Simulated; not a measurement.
The following input was run with an electronic-structure code.

```yaml
crystal:
  lattice:
    - [2.795262499, -5.0920558906, 0.0]
    - [2.795262499, 5.0920558906, 0.0]
    - [0.0, 0.0, 4.6087141352]
  atoms:
    - { symbol: Ti, position: [0.1772930805, 0.8227069195, 0.75] }
    - { symbol: Ti, position: [0.8227069195, 0.1772930805, 0.25] }
    - { symbol: Ti, position: [0.1678910654, 0.3150846278, 0.75] }
    - { symbol: Ti, position: [0.3150846278, 0.1678910654, 0.25] }
    - { symbol: Ti, position: [0.8321089346, 0.6849153722, 0.25] }
    - { symbol: Ti, position: [0.6849153722, 0.8321089346, 0.75] }
    - { symbol: Sn, position: [0.6676476995, 0.3323523005, 0.75] }
    - { symbol: Sn, position: [0.3323523005, 0.6676476995, 0.25] }
basis:
  ecutwfc: 420
kpoints:
  mp_grid: { grid: [8, 8, 8] }
hamiltonian:
  xc: pbe
scf:
  occupations: { method: gaussian, width: 0.1 }
output:
  forces: true
  stress: true
  eigenvalues: true
relax:
  adjacent_minimum: "off"
  f_tol: 0.01
  max_steps: 30
  cell: { stress_tol: 0.1, fix: [volume] }
```

Command:
```bash
dft run input.yaml --threads 2 --pin off --max-ram 5120MiB --backend cpu --events-out ev --progress --plain --runs-dir out
```

These are results of DFT PBE, scalar-relativistic, plane waves, PAW, not measurements.

Abridged output (iterations and final results):

```
SCF iter   1: F=—  HF=-27048.351201 eV  |F-HF|=—  |Δ(HF+E_count)|=         —  Δρ=4.03e-3  dr2=1.47e-2  ethr=1.77e-3  ⟨swp⟩=6.7  Hψ=25764  notcnv=0
SCF iter   2: F=—  HF=-27048.349556 eV  |F-HF|=—  |Δ(HF+E_count)|=   1.64e-3  Δρ=2.24e-3  dr2=4.88e-3  ethr=1.47e-5  ⟨swp⟩=2.0  Hψ=8618  notcnv=0
SCF iter   3: F=—  HF=-27048.349131 eV  |F-HF|=—  |Δ(HF+E_count)|=   4.26e-4  Δρ=4.89e-4  dr2=2.79e-4  ethr=4.88e-6  ⟨swp⟩=2.3  Hψ=8983  notcnv=0
SCF iter   4: F=—  HF=-27048.349111 eV  |F-HF|=—  |Δ(HF+E_count)|=   1.97e-5  Δρ=1.72e-4  dr2=4.56e-5  ethr=2.79e-7  ⟨swp⟩=2.9  Hψ=11851  notcnv=0
SCF iter   5: F=—  HF=-27048.349095 eV  |F-HF|=—  |Δ(HF+E_count)|=   1.62e-5  Δρ=3.81e-5  dr2=3.02e-6  ethr=4.56e-8  ⟨swp⟩=2.1  Hψ=7728  notcnv=0
SCF iter   6: F=—  HF=-27048.349094 eV  |F-HF|=—  |Δ(HF+E_count)|=   5.47e-7  Δρ=1.15e-5  dr2=1.36e-7  ethr=3.02e-9  ⟨swp⟩=2.0  Hψ=7742  notcnv=0
SCF iter   7: F=-27048.349094 eV  HF=-27048.349094 eV  |F-HF|=5.49e-9  |Δ(HF+E_count)|=   1.65e-8  Δρ=2.67e-6  dr2=9.50e-9  ethr=1.00e-10  ⟨swp⟩=10.0  Hψ=23572  notcnv=0
SCF 1 converged in 7 iterations: F = -27048.349094 eV  dr2 = 9.50e-9
relax step   1: F+E_penalty+E_count = -27048.34909424 eV  Δ(F+E_penalty+E_count) = +0.000e0 eV  max|allowed force component| = 2.542e-2 eV/Å  Δτ_max = 0.0000 Å  P = +13.278 GPa  Ω = 131.197 Å³  fix = [volume]  reactions: volume +13.278 GPa (7 SCF iters, dr2 threshold 1.00e-7 eV, accepted)
Basis set: ecut = 420 eV, 2563 PW (Γ), exchange–correlation on 80×80×64 points (8 copies of the dense FFT grid, shifted against one another)
Initial density: handed on by an earlier stage of this run
Initial wavefunctions: those handed on with the density
SCF iter   1: F=—  HF=-27048.349307 eV  |F-HF|=—  |Δ(HF+E_count)|=         —  Δρ=5.78e-4  dr2=6.72e-4  ethr=6.42e-7  ⟨swp⟩=2.2  Hψ=28333  notcnv=0
SCF iter   2: F=—  HF=-27048.349251 eV  |F-HF|=—  |Δ(HF+E_count)|=   5.54e-5  Δρ=3.06e-4  dr2=1.88e-4  ethr=6.42e-7  ⟨swp⟩=1.1  Hψ=6314  notcnv=0
SCF iter   3: F=—  HF=-27048.349217 eV  |F-HF|=—  |Δ(HF+E_count)|=   3.41e-5  Δρ=5.37e-5  dr2=7.98e-6  ethr=1.88e-7  ⟨swp⟩=2.0  Hψ=7290  notcnv=0
SCF iter   4: F=—  HF=-27048.349209 eV  |F-HF|=—  |Δ(HF+E_count)|=   8.10e-6  Δρ=1.24e-5  dr2=2.49e-7  ethr=7.98e-9  ⟨swp⟩=2.0  Hψ=7754  notcnv=0
SCF iter   5: F=-27048.349209 eV  HF=-27048.349209 eV  |F-HF|=1.34e-8  |Δ(HF+E_count)|=   3.11e-8  Δρ=2.87e-6  dr2=1.71e-8  ethr=2.49e-10  ⟨swp⟩=2.0  Hψ=7829  notcnv=0
SCF iter   6: F=-27048.349209 eV  HF=-27048.349209 eV  |F-HF|=5.57e-10  |Δ(HF+E_count)|=   2.54e-9  Δρ=7.83e-7  dr2=7.17e-10  ethr=1.71e-11  ⟨swp⟩=2.5  Hψ=21493  notcnv=0
SCF 2 converged in 6 iterations: F = -27048.349209 eV  dr2 = 7.17e-10
relax step   2: F+E_penalty+E_count = -27048.34920900 eV  Δ(F+E_penalty+E_count) = -1.148e-4 eV  max|allowed force component| = 4.496e-2 eV/Å  Δτ_max = 0.0060 Å  P = +13.252 GPa  Ω = 131.197 Å³  energy of the carried Pulay correction = -1.738e-17 eV  fix = [volume]  reactions: volume +13.252 GPa (6 SCF iters, dr2 threshold 6.53e-8 eV, accepted)
SCF iter   1: F=—  HF=-27048.349441 eV  |F-HF|=—  |Δ(HF+E_count)|=         —  Δρ=2.56e-4  dr2=1.46e-4  ethr=1.44e-7  ⟨swp⟩=2.7  Hψ=29406  notcnv=0
SCF iter   2: F=—  HF=-27048.349443 eV  |F-HF|=—  |Δ(HF+E_count)|=   1.71e-6  Δρ=1.28e-4  dr2=3.78e-5  ethr=1.44e-7  ⟨swp⟩=1.1  Hψ=6306  notcnv=0
SCF iter   3: F=—  HF=-27048.349417 eV  |F-HF|=—  |Δ(HF+E_count)|=   2.59e-5  Δρ=2.37e-5  dr2=1.71e-6  ethr=3.78e-8  ⟨swp⟩=2.0  Hψ=7078  notcnv=0
SCF iter   4: F=-27048.349417 eV  HF=-27048.349417 eV  |F-HF|=4.09e-8  |Δ(HF+E_count)|=   3.71e-7  Δρ=5.37e-6  dr2=5.38e-8  ethr=1.71e-9  ⟨swp⟩=2.0  Hψ=7794  notcnv=0
SCF iter   5: F=-27048.349417 eV  HF=-27048.349417 eV  |F-HF|=4.30e-9  |Δ(HF+E_count)|=   9.39e-9  Δρ=1.36e-6  dr2=5.12e-9  ethr=5.38e-11  ⟨swp⟩=2.0  Hψ=7924  notcnv=0
SCF iter   6: F=-27048.349417 eV  HF=-27048.349417 eV  |F-HF|=1.38e-10  |Δ(HF+E_count)|=  9.09e-10  Δρ=3.81e-7  dr2=1.59e-10  ethr=5.12e-12  ⟨swp⟩=1.2  Hψ=16005  notcnv=0
SCF 3 converged in 6 iterations: F = -27048.349417 eV  dr2 = 1.59e-10
relax step   3: F+E_penalty+E_count = -27048.34941690 eV  Δ(F+E_penalty+E_count) = -2.079e-4 eV  max|allowed force component| = 3.250e-3 eV/Å  Δτ_max = 0.0033 Å  P = +13.260 GPa  Ω = 131.197 Å³  fix = [volume]  reactions: volume +13.260 GPa (6 SCF iters, dr2 threshold 1.26e-7 eV, accepted)
Initial wavefunctions: pseudopotential atomic-orbital guess (no wavefunctions were taken with the density)
SCF iter   1: F=—  HF=-27048.349427 eV  |F-HF|=—  |Δ(HF+E_count)|=         —  Δρ=2.24e-6  dr2=2.83e-9  ethr=3.27e-7  ⟨swp⟩=3.4  Hψ=40464  notcnv=0
SCF iter   2: F=—  HF=-27048.349419 eV  |F-HF|=—  |Δ(HF+E_count)|=   7.60e-6  Δρ=1.11e-6  dr2=6.82e-10  ethr=2.83e-12  ⟨swp⟩=4.1  Hψ=15469  notcnv=0
SCF iter   3: F=-27048.349419 eV  HF=-27048.349419 eV  |F-HF|=7.64e-11  |Δ(HF+E_count)|=  1.06e-10  Δρ=7.13e-7  dr2=2.46e-10  ethr=1.00e-12  ⟨swp⟩=1.0  Hψ=6300  notcnv=0
SCF iter   4: F=-27048.349419 eV  HF=-27048.349419 eV  |F-HF|=3.64e-12  |Δ(HF+E_count)|=  1.56e-10  Δρ=7.88e-8  dr2=7.89e-12  ethr=1.00e-12  ⟨swp⟩=2.1  Hψ=6990  notcnv=0
SCF iter   5: F=-27048.349419 eV  HF=-27048.349419 eV  |F-HF|=3.64e-12  |Δ(HF+E_count)|=  3.64e-12  Δρ=3.21e-8  dr2=1.89e-12  ethr=1.00e-12  ⟨swp⟩=1.0  Hψ=6300  notcnv=0
SCF iter   6: F=-27048.349419 eV  HF=-27048.349419 eV  |F-HF|=1.09e-11  |Δ(HF+E_count)|=  7.28e-12  Δρ=8.63e-9  dr2=9.18e-14  ethr=1.00e-12  ⟨swp⟩=1.0  Hψ=6300  notcnv=0
SCF iter   7: F=-27048.349419 eV  HF=-27048.349419 eV  |F-HF|=1.09e-11  |Δ(HF+E_count)|=  3.64e-12  Δρ=3.49e-9  dr2=1.22e-14  ethr=1.00e-12  ⟨swp⟩=1.7  Hψ=13753  notcnv=0
SCF 4 converged in 7 iterations: F = -27048.349419 eV  dr2 = 1.22e-14
SCF converged after 7 iterations
Free energy (F): -27048.349419 eV
Harris-Foulkes:  -27048.349419 eV  (|F-HF|=1.09e-11)
Internal energy: -27048.317092 eV  (E = F + TS)
E sigma→0 (E₀):  -27048.333256 eV
Entropy (-TS):   -0.032327 eV (-4.041 meV/atom)
Fermi energy:    15.576778 eV
--- Per-component energies (eV) ---
  E_band       = -807.547687
  E_kinetic    = 2034.878830
  E_local      = -5641.429232  (includes V_loc(G=0)·N_el)
  E_nonlocal   = -10.326098
  E_hartree    = 2749.146901
  E_xc         = -1358.363024
  E_vxc        = -936.136827  (∫ρ·V_xc dr)
  E_paw        = -14568.980668  (= ΣΔE_a)
  E_vpaw       = -1752.828891  (= ΣTr[D̂ρ^β])
  E_aug_tail   = 0.000734  (compensation charges beyond the density's cutoff)
  E_ewald      = -10253.244535
  E_smearing   = -0.032327  (= −TS)
--- Forces (eV/Å), atoms counted from 1 ---
  atom   1  Ti     0.00000000     0.00020374     0.00000000
  atom   2  Ti     0.00000000    -0.00020374     0.00000000
  atom   3  Ti    -0.00267051    -0.00222910     0.00000000
  atom   4  Ti    -0.00267051     0.00222910     0.00000000
  atom   5  Ti     0.00267051     0.00222910     0.00000000
  atom   6  Ti     0.00267051    -0.00222910     0.00000000
  atom   7  Sn     0.00000000     0.00325010     0.00000000
  atom   8  Sn     0.00000000    -0.00325010     0.00000000
--- Stress (GPa, compression-positive) ---
       13.229891       0.000000       0.000000
        0.000000      13.291840       0.000000
        0.000000       0.000000      13.259066
  P = ⅓ Tr σ = 13.2603 GPa (132.603 kbar)
--- Band table (eV; the first three rows and the last of 105) ---
  k-point 0: bands = ["-41.0142", "-40.9639", "-40.8822", "-40.8587", "-40.8504", "-40.7816", "-17.5692", "-17.5430", "-17.4608", "-17.3983", "-17.3906", "-17.3852", "-17.3637", "-17.3487", "-17.3483", "-17.2052", "-17.1538", "-17.0186", "-16.9793", "-16.9646", "-16.9551", "-16.9432", "-16.8720", "-16.8276", "-5.4522", "-5.4476", "-5.4370", "-5.4242", "-5.4233", "-5.4227", "-5.4223", "-5.4149", "-5.3978", "-5.3854", "5.6992", "7.9702", "12.1729", "12.2920", "12.4883", "12.8562", "12.8728", "13.2082", "13.5813", "14.1760", "14.1865", "14.2550", "14.4825", "14.4937", "14.8956", "15.1743", "15.7286", "15.9281", "16.0737", "16.4544", "16.6202", "17.1953", "17.5229", "17.7994", "17.8387", "17.854 ...
  k-point 1: bands = ["-41.0106", "-40.9638", "-40.8827", "-40.8558", "-40.8536", "-40.7845", "-17.5605", "-17.5409", "-17.4861", "-17.4446", "-17.3973", "-17.3905", "-17.3812", "-17.3079", "-17.2952", "-17.2043", "-17.1377", "-17.0231", "-16.9798", "-16.9718", "-16.9634", "-16.9431", "-16.8706", "-16.8295", "-5.4519", "-5.4487", "-5.4368", "-5.4307", "-5.4261", "-5.4188", "-5.4150", "-5.4149", "-5.3994", "-5.3866", "5.8031", "7.9187", "12.2109", "12.2827", "12.5285", "12.8366", "12.9807", "12.9850", "13.4091", "14.2373", "14.2861", "14.3621", "14.4624", "14.4910", "14.8843", "15.2469", "15.6864", "15.9769", "16.1669", "16.3641", "16.6080", "17.2328", "17.4473", "17.6421", "17.7250", "17.771 ...
  k-point 2: bands = ["-41.0008", "-40.9644", "-40.8837", "-40.8620", "-40.8474", "-40.7929", "-17.5408", "-17.5358", "-17.5160", "-17.4907", "-17.4389", "-17.4303", "-17.3591", "-17.2377", "-17.2323", "-17.1969", "-17.1093", "-17.0332", "-17.0190", "-16.9762", "-16.9664", "-16.9442", "-16.8663", "-16.8346", "-5.4513", "-5.4510", "-5.4368", "-5.4362", "-5.4261", "-5.4157", "-5.4148", "-5.4077", "-5.4033", "-5.3899", "6.0990", "7.7554", "12.0428", "12.1252", "12.5007", "12.6553", "13.2952", "13.3380", "13.4465", "14.0265", "14.1441", "14.3746", "14.4335", "14.7726", "14.9955", "15.3759", "15.5840", "15.9973", "16.1325", "16.3357", "16.5297", "17.2624", "17.2834", "17.4790", "17.5130", "17.604 ...
  k-point 104: bands = ["-40.9648", "-40.9648", "-40.8908", "-40.8908", "-40.8202", "-40.8202", "-17.5299", "-17.5299", "-17.4359", "-17.4359", "-17.3816", "-17.3816", "-17.2558", "-17.2558", "-17.2357", "-17.2357", "-17.1609", "-17.1609", "-17.0255", "-17.0255", "-16.9961", "-16.9961", "-16.8567", "-16.8567", "-5.4457", "-5.4457", "-5.4263", "-5.4263", "-5.4169", "-5.4169", "-5.4072", "-5.4072", "-5.3975", "-5.3975", "7.4996", "7.4996", "10.7167", "10.7167", "12.6760", "12.6760", "13.2225", "13.2225", "13.4224", "13.4224", "14.8717", "14.8717", "15.0686", "15.0686", "15.1771", "15.1771", "15.8105", "15.8105", "16.0611", "16.0611", "17.0571", "17.0571", "17.1850", "17.1850", "17.1911", "17.1 ...
--- Relaxed structure (3 steps of the walk, 3 accepted, 1 SCFs on fresh bases) ---
  F+E_penalty+E_count = -27048.34941916 eV   max|allowed force component| = 3.250e-3 eV/Å   (the final SCF, on the basis selected at the relaxed cell)
  cell:  # Å, volume = 131.1975 Å³
    - [2.79195358, -5.09294003, 0.0]
    - [2.79195358, 5.09294003, 0.0]
    - [0.0, 0.0, 4.61337517]
  atoms:
    - { symbol: Ti, position: [0.17777330, 0.82222669, 0.74999999] }
    - { symbol: Ti, position: [0.82222669, 0.17777330, 0.25] }
    - { symbol: Ti, position: [0.16803451, 0.31487932, 0.74999999] }
    - { symbol: Ti, position: [0.31487932, 0.16803451, 0.25] }
    - { symbol: Ti, position: [0.83196548, 0.68512067, 0.25] }
    - { symbol: Ti, position: [0.68512067, 0.83196548, 0.74999999] }
    - { symbol: Sn, position: [0.66786369, 0.33213630, 0.74999999] }
    - { symbol: Sn, position: [0.33213630, 0.66786369, 0.25] }
```

The relaxation met its thresholds.

It took 110 s on 2 threads of Arm Neoverse V2 (shared host), peak memory 0.85 GiB.